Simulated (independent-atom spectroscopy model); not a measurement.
# HfTc: microprobe k-ratios

Material: HfTc, density 13.179 g/cm³ (from a cell in the Crystallography Open Database). k-ratios are calculated against notional pure-element standards by Monte Carlo with 8000 tracks; absorption is included, secondary fluorescence is not, and H to Be give no line.

Beam 25 keV at normal incidence, take-off angle 40°.

| line | mass share (%) | k-ratio | k / mass fraction | escaping fraction | mean depth (nm) |
| --- | --- | --- | --- | --- | --- |
| Hf Lα | 64.3 | 0.614 | 0.95 | 0.92 | 250 |
| Tc Lα | 35.7 | 0.206 | 0.58 | 0.38 | 310 |

Run: 1.1 s of CPU time on 1 thread of Intel(R) Xeon(R) Processor @ 2.60GHz (shared host), peak memory 0.87 GiB. The time includes the standards where they had not yet been cached.
